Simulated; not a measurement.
# Cu (Fm-3m): a series of runs

The runs below take Cu through elastic constants, single point, equation of state, with PBE+D3(BJ), PBEsol+D4+U.

All numbers are computed with an electronic-structure code; they aren't measurements. Logs are shortened: lines on timing, memory, paths and dates and some standing lists are left out, and cuts for length are marked.

### Step 1. Starting point

It takes space group Fm-3m (No. 225, cubic). Conventional cell: a = 3.615 Å, b = 3.615 Å, c = 3.615 Å, α = 90.00°, β = 90.00°, γ = 90.00°. Around Cu (site symmetry m-3m) lie 12 Cu at 2.56 Å.

### Step 2. Elastic constants, PBE+D3(BJ), collinear spin, ferromagnetic start

The input, input.yaml:

```yaml
crystal:
  lattice:
    - [0.0, 1.8075, 1.8075]
    - [1.8075, 0.0, 1.8075]
    - [1.8075, 1.8075, 0.0]
  atoms:
    - { symbol: Cu, position: [0.0, 0.0, 0.0], spin: 0.6 }
kpoints:
  mp_grid: { grid: [10, 10, 10] }
scf:
  occupations: { method: gaussian, width: 0.025 }
hamiltonian:
  xc: pbe
  dispersion: d3bj
  pseudopotentials:
    kind: all_electron
    lapw: { basis_error: 0.0005, muffin_tin_radii: { Cu: 1.022 } }
    dirac_shells: { Cu: ["2p"] }
magnetization:
  spin_polarized: true
output:
  forces: true
  stress: true
elastic:
  mode: clamped_ion
  stencil: two_point
```

Potentials or basis: all-electron LAPW, inner shells corrected to Dirac's equation.

The run is started by

```bash
dft run input.yaml --threads 1 --pin off --max-ram 2560MiB --backend cpu --events-out ev --progress --plain --runs-dir out
```

The log of the run:

```text
Warning: RAYON_NUM_THREADS=1 ignored (pool sized by the plan → 1); use --threads N
LAPW: plane waves up to 11.784 Å⁻¹, error target 5.0e-4 eV per atom; small_component_spin mean_spin; Cu in spheres of 1.022 Å, 19 of its electrons in bands, Dirac shells [2p] (how accurate: hamiltonian.pseudopotentials.lapw.basis_error, Limitations)
Engine: dft, aarch64-unknown-linux-gnu
Pseudopotentials: kind: all_electron
Pseudopotential: Cu, LAPW, valence charge 19, lapw/all_electron/scalar/gaussian/Cu, Koelling and Harmon's equation with Dirac's for 2p, gaussian nucleus
Functional definition: PBE
  parameter kappa = 0.804
  parameter beta = 0.06672455060314922
  exchange = pbe_x(kappa = kappa, mu = beta*pi^2/3)
  correlation = pbe_c(beta = beta)
Crystal: 1 atoms, lattice volume = 11.810 Å³
Basis set: ecut = 529.0854515457783 eV, 331 PW (Γ), exchange–correlation at level 2
Bands: 14, of which v1, the nominal top of the filled ones, is band 10 counted from 1 (9 counted from 0)
Symmetry: 48 space group operations
Space group: Fm-3m (ITA 225), of the structure as read, at distance tolerance 2.3e-5 Å
Magnetic group: BNS 225.116 (UNI 1618), of the structure as read, at distance tolerance 2.3e-5 Å
k-points: 47 of 1000
Non-local potential: Cu, projectors of the file, none
Initial density: superposition of atomic densities (chi_scale 0.1, normalization cell)
Starting moments: Σ|m| = 0.6 μB on 1 of 1 site
Initial wavefunctions: plane waves of lowest kinetic energy (no species holds an atomic orbital)
Functional: x = pbe(κ = 0.804, μ = 0.2195149727645171), c = pbe(β = 0.06672455060314922)
SCF 1 converged in 15 iterations: F = -45036.113933 eV  dr2 = 8.60e-14
Initial density: read from a saved state, or passed on in memory by an earlier SCF of this step, an earlier step, the calling program or the single point that the run made first
Stability of the state it starts from, as read at its close in the collinear treatment: not read negative (Ritz values of 1 − χ₀K, real part plus size of imaginary part, from -0.86 to 0.57, by its mixing steps under the symmetry group of the SCF that read it); its run was given moments
iter 1 solved again at ethr=4.42e-9 eV; its pass at ethr=1.00e-1 eV (dr2=8.39e-7 eV) is discarded
SCF iter   1: F=—  HF=-45036.113933 eV  |F-HF|=—  |Δ(HF+E_count)|=         —  Δρ=2.62e-8 (↑2.62e-8 ↓2.62e-8)  dr2=1.33e-13  dr2_m=0.00e0  M=0.000 μB ∫|m|=0.000 μB  β_m=0.30  ethr=4.42e-9  ⟨swp⟩=5.9  Hψ=5991  notcnv=0
eigensolver tolerance schedule: the retry pair's looser diagonalisation over-reported the residual by 6320812.68 of it (diagonalisation noise at 0.39 of the residual, at the tolerance the schedule requests for it); recorded, not acted on — ethr = c·dr2/N_el stays at c = 1.0e-1
preconditioner: auto → none  [insulator: Δε(μ)=0.061 eV  Ē_g=17.037 eV  σ=0.025 eV  W_gap=0.70  n_scr=0 (ndim 8)  ℏωp=35.8 eV  f_vac=0.000  D(μ)=0.97/eV (n_scr^D=14)  ε∞_Penn≈5.4]
SCF iter   2: F=—  HF=-45036.113933 eV  |F-HF|=—  |Δ(HF+E_count)|=  5.24e-10  Δρ=2.93e-8 (↑2.93e-8 ↓2.93e-8)  dr2=2.65e-13  dr2_m=0.00e0  M=0.000 μB ∫|m|=0.000 μB  β_m=0.25  ethr=1.04e-12 (applied; sched 1.00e-12)  ⟨swp⟩=3.6  Hψ=2118  notcnv=0
SCF iter   3: F=—  HF=-45036.113933 eV  |F-HF|=—  |Δ(HF+E_count)|=  1.46e-11  Δρ=1.09e-8 (↑1.09e-8 ↓1.09e-8)  dr2=3.48e-14  dr2_m=0.00e0  M=0.000 μB ∫|m|=0.000 μB  β_m=0.46  ethr=1.00e-12  ⟨swp⟩=2.0  Hψ=1720  notcnv=0
SCF iter   4: F=-45036.113933 eV  HF=-45036.113933 eV  |F-HF|=7.28e-12  |Δ(HF+E_count)|=  4.37e-11  Δρ=2.89e-9 (↑2.89e-9 ↓2.89e-9)  dr2=1.95e-15  dr2_m=0.00e0  M=0.000 μB ∫|m|=0.000 μB  ethr=1.00e-12  ⟨swp⟩=2.0  Hψ=1720  notcnv=0
SCF 2 converged in 4 iterations: F = -45036.113933 eV  dr2 = 1.95e-15
Crystal: 1 atoms, lattice volume = 11.787 Å³
Basis set: ecut = 529.792076654007 eV, 331 PW (Γ), exchange–correlation at level 2
Symmetry: 16 space group operations
k-points: 102 of 1000
Initial density: handed on by an earlier stage of this run
Initial wavefunctions: plane waves of lowest kinetic energy (no species holds an atomic orbital; no wavefunctions were taken with the density)
iter 1 solved again at ethr=3.40e-9 eV; its pass at ethr=1.00e-1 eV (dr2=6.47e-7 eV) is discarded
SCF iter   1: F=—  HF=-45036.114811 eV  |F-HF|=—  |Δ(HF+E_count)|=         —  Δρ=3.10e-5 (↑3.10e-5 ↓3.10e-5)  dr2=2.64e-7  dr2_m=0.00e0  M=0.000 μB ∫|m|=0.000 μB  β_m=0.30  ethr=3.40e-9  ⟨swp⟩=6.0  Hψ=13174  notcnv=0
preconditioner: auto → none  [insulator: Δε(μ)=0.054 eV  Ē_g=17.060 eV  σ=0.025 eV  W_gap=0.68  n_scr=0 (ndim 8)  ℏωp=35.9 eV  f_vac=0.000  D(μ)=0.99/eV (n_scr^D=14)  ε∞_Penn≈5.4]
SCF iter   2: F=—  HF=-45036.114811 eV  |F-HF|=—  |Δ(HF+E_count)|=   2.48e-8  Δρ=1.52e-5 (↑1.52e-5 ↓1.52e-5)  dr2=4.78e-8  dr2_m=0.00e0  M=0.000 μB ∫|m|=0.000 μB  β_m=0.34  ethr=1.39e-9  ⟨swp⟩=2.0  Hψ=3727  notcnv=0
SCF iter   3: F=—  HF=-45036.114811 eV  |F-HF|=—  |Δ(HF+E_count)|=   2.98e-9  Δρ=1.26e-5 (↑1.26e-5 ↓1.26e-5)  dr2=4.03e-8  dr2_m=0.00e0  M=0.000 μB ∫|m|=0.000 μB  β_m=0.47  ethr=2.52e-10  ⟨swp⟩=2.0  Hψ=3727  notcnv=0
[... 35 lines left out ...]
iter 3 solved again at ethr=8.55e-12 eV; its pass at ethr=2.02e-10 eV (dr2=1.63e-9 eV) is discarded
SCF iter   3: F=—  HF=-45036.113932 eV  |F-HF|=—  |Δ(HF+E_count)|=   9.42e-8  Δρ=2.52e-6 (↑2.52e-6 ↓2.52e-6)  dr2=1.62e-9  dr2_m=0.00e0  M=0.000 μB ∫|m|=0.000 μB  β_m=0.52  ethr=8.55e-12  ⟨swp⟩=2.0  Hψ=10973  notcnv=0
SCF iter   4: F=—  HF=-45036.113932 eV  |F-HF|=—  |Δ(HF+E_count)|=   2.15e-9  Δρ=1.50e-6 (↑1.50e-6 ↓1.50e-6)  dr2=5.19e-10  dr2_m=0.00e0  M=0.000 μB ∫|m|=0.000 μB  β_m=0.48  ethr=8.54e-12  ⟨swp⟩=2.6  Hψ=6396  notcnv=0
SCF iter   5: F=—  HF=-45036.113932 eV  |F-HF|=—  |Δ(HF+E_count)|=   1.01e-9  Δρ=6.34e-7 (↑6.34e-7 ↓6.34e-7)  dr2=9.00e-11  dr2_m=0.00e0  M=0.000 μB ∫|m|=0.000 μB  β_m=0.74  ethr=2.73e-12  ⟨swp⟩=2.0  Hψ=6249  notcnv=0
SCF iter   6: F=—  HF=-45036.113932 eV  |F-HF|=—  |Δ(HF+E_count)|=  2.76e-10  Δρ=1.37e-7 (↑1.37e-7 ↓1.37e-7)  dr2=4.19e-12  dr2_m=0.00e0  M=0.000 μB ∫|m|=0.000 μB  β_m=0.85  ethr=1.00e-12  ⟨swp⟩=2.0  Hψ=6250  notcnv=0
SCF iter   7: F=—  HF=-45036.113932 eV  |F-HF|=—  |Δ(HF+E_count)|=  3.64e-11  Δρ=1.51e-8 (↑1.51e-8 ↓1.51e-8)  dr2=5.20e-14  dr2_m=0.00e0  M=0.000 μB ∫|m|=0.000 μB  β_m=0.89  ethr=1.00e-12  ⟨swp⟩=2.0  Hψ=6249  notcnv=0
SCF iter   8: F=-45036.113932 eV  HF=-45036.113932 eV  |F-HF|=2.91e-11  |Δ(HF+E_count)|=  3.64e-11  Δρ=9.12e-10 (↑9.12e-10 ↓9.12e-10)  dr2=1.97e-16  dr2_m=0.00e0  M=0.000 μB ∫|m|=0.000 μB  ethr=1.00e-12  ⟨swp⟩=2.0  Hψ=6249  notcnv=0
SCF 6 converged in 8 iterations: F = -45036.113932 eV  dr2 = 1.97e-16
SCF converged after 4 iterations
Magnetization: 0.0000 μB (9.5000 up, 9.5000 down)
Absolute magnetization: 0.0000 μB (∫|ρ↑−ρ↓|)
Spin contamination: 0.0000 ħ² per cell (⟨S²⟩ above its minimum at these occupations)
Per-site moments (μB) at R_I (Å): [(0.0, 1.022)]
Free energy (F): -45036.113933 eV
Harris-Foulkes:  -45036.113933 eV  (|F-HF|=7.28e-12)
Internal energy: -45036.113631 eV  (E = F + TS)
E sigma→0 (E₀):  -45036.113782 eV
Entropy (-TS):   -0.000302 eV (-0.302 meV/atom)
Fermi energy:    16.476017 eV
--- Per-component energies (eV) ---
  E_band       = -362.205798
  E_kinetic    = 45814.899953
  E_xc         = -1840.768831
  E_electrostatic = -89009.661614  (all electrons and nuclei)
  E_disp       = -0.583139  (pairwise vdW)
  E_smearing   = -0.000302  (= −TS)
  E_closure    = 0.000000  (closes the sum)
  E_atoms      = -45031.786893  (free atoms, spherical and without spin; not in F)
  Σ components = -45036.113933   (vs F -45036.113933, Δ=0.00e0)
  Basis errors (estimates in eV, not in F): energy 1.9e-4 per atom: plane waves 1.9e-4 (1.1e-4 summed), levels above the bands 0.0e0, relativity 4.9e-8, radial functions 4.9e-6, core shells 3.1e-8; eigenvalues (radial functions only) 7.0e-6; not estimated: angular momenta, meshes, grids; target (lapw.basis_error) 5.0e-4; muffin-tin radii Cu 1.022 Å
--- Forces (eV/Å), atoms counted from 1 ---
  atom   1  Cu    -0.00000000    -0.00000000    -0.00000000
  max |Σ_I F_I| component: 5.42e-31 eV/Å
--- Stress (GPa, compression-positive) ---
       -6.149993      -0.000000       0.000000
       -0.000000      -6.149993       0.000000
        0.000000       0.000000      -6.149993
  P = ⅓ Tr σ = -6.1500 GPa (-61.500 kbar)
--- Band table (eV; the first three rows and the last of 94) ---
  k-point 0 ↑: bands = ["-95.9551", "-53.2692", "-53.2692", "-53.2692", "7.2026", "13.6140", "13.6140", "13.6140", "14.4474", "14.4474", "39.2087", "41.8242", "41.8242", "41.8242"]
  k-point 1 ↑: bands = ["-95.9538", "-53.2795", "-53.2708", "-53.2708", "7.5652", "13.5390", "13.6790", "13.6790", "14.4243", "14.4243", "36.6640", "39.9469", "40.9103", "40.9103"]
  k-point 2 ↑: bands = ["-95.9503", "-53.3065", "-53.2749", "-53.2749", "8.6072", "13.3868", "13.7760", "13.7760", "14.4461", "14.4461", "31.5182", "39.4371", "39.8005", "39.8005"]
  k-point 46 ↓: bands = ["-95.9366", "-53.3504", "-53.3316", "-53.3110", "12.3858", "12.7655", "13.4971", "14.4824", "15.1683", "21.4416", "24.2497", "24.5225", "25.9559", "41.9784"]
--- Elastic constants: 2 strain directions × 2 members + reference (group order 48) ---
  dense FFT box of the reference and of every strained cell: 20×20×20
  strains applied: 11, 23; error gains: componentwise 1.00 (the most a stress slope's error grows in a printed constant), spectral 1.73 (1 for all six strains in a standard setting)
  pairwise dispersion correction: d3bj (s6 = 1.0, s8 = 0.7875, a1 = 0.4289, a2_bohr = 4.4407), with the weights of each atom's references fixed at the reference crystal's, and the forces and stress that the weights' published response gives there kept as a pressure on the atom's counted neighbours (hamiltonian.dispersion)
  C = ∂σ_k/∂η_j (tension-positive GPa; Voigt order 11 22 33 23 13 12):
       194.728    103.941    103.941     -0.000     -0.000      0.000
       103.941    194.728    103.941      0.000      0.000     -0.000
       103.941    103.941    194.728      0.000      0.000     -0.000
        -0.000      0.000      0.000      9.416     -0.000      0.000
        -0.000      0.000     -0.000      0.000      9.416     -0.000
        -0.000      0.000     -0.000     -0.000     -0.000      9.416
  reference stress σ⁰ (GPa):      6.150      6.150      6.150      0.000     -0.000      0.000
  no Pulay correction (none for the plane-wave cutoff is built on LAPW): the batch's stresses and constants are at fixed plane waves
  C* (energy form; C + prestress term) asymmetry max|C*_kj − C*_jk| = 1.421e-14 GPa — a small one proves nothing (zero by symmetry where the batch's group is 432, −43m or m−3m); a large one is finite-difference/SCF noise where every solve meets its electron count
  moduli (Voigt/Reuss/Hill, GPa): K = 134.20/134.20/134.20   G = 23.81/13.79/18.80   E = 53.88   ν = 0.433
  mechanically stable: yes (min eigenvalue of sym C = 9.42 GPa)
  where every solve meets its electron count the energy-path curvature estimates C_jj along a normal strain and C_jj − ¼(σ⁰_aa + σ⁰_bb) along a shear (ab), closely only under elastic.basis: deformed
  strain η (Voigt 11):  stress-route row diagonal C_11 = 194.73 GPa, energy-path curvature d²(F+E_count)/dδ²/Ω₀ = 194.85 GPa
         δ    σ_11 (GPa)             F (eV)   n_scf  n_hpsi   n_pw
    -2.000e-3       5.7596      -45036.1148106       6   35605    332
     2.000e-3       6.5385      -45036.1129973       6   35244    332
  strain η (Voigt 23):  stress-route row diagonal C_44 = 9.42 GPa, energy-path curvature d²(F+E_count)/dδ²/Ω₀ = 5.64 GPa
         δ    σ_23 (GPa)             F (eV)   n_scf  n_hpsi   n_pw
    -2.000e-3      -0.0188      -45036.1139319       8   71869    332
     2.000e-3       0.0188      -45036.1139319       8   71896    332
```

It took 2.1 min on 1 thread of Arm Neoverse N1, shared host; peak memory 0.49 GiB.

What came out:

```yaml
Free_energy: -45036.1139 eV
Pressure: -6.1 GPa
Band_gap_on_the_k_mesh: none (metal or under the smearing width)
Net_moment: 0.00 μB per cell
Absolute_moment: 0.00 μB per cell
Elastic_constants_C11_C12_C44: 195, 104, 9 GPa
Voigt_bulk_modulus: 134 GPa
```

Elastic tensor in Voigt notation (GPa, in the Cartesian axes of the cell as first typed):
```
195 104 104   0   0   0
104 195 104   0   0   0
104 104 195   0   0   0
  0   0   0   9   0   0
  0   0   0   0   9   0
  0   0   0   0   0   9
```

Caveat: a metal's response needs a denser mesh; the cell is more than 3 GPa from zero pressure, which shifts response properties; the program listed the state as in doubt; the k mesh is thin for a metal, which can move the energy by tens of meV per atom; elastic constants of metals need much finer meshes, so these are rough; pairwise dispersion overbinds metals, which lowers pressure and volume.

(Part 1 of 2 ends here.)
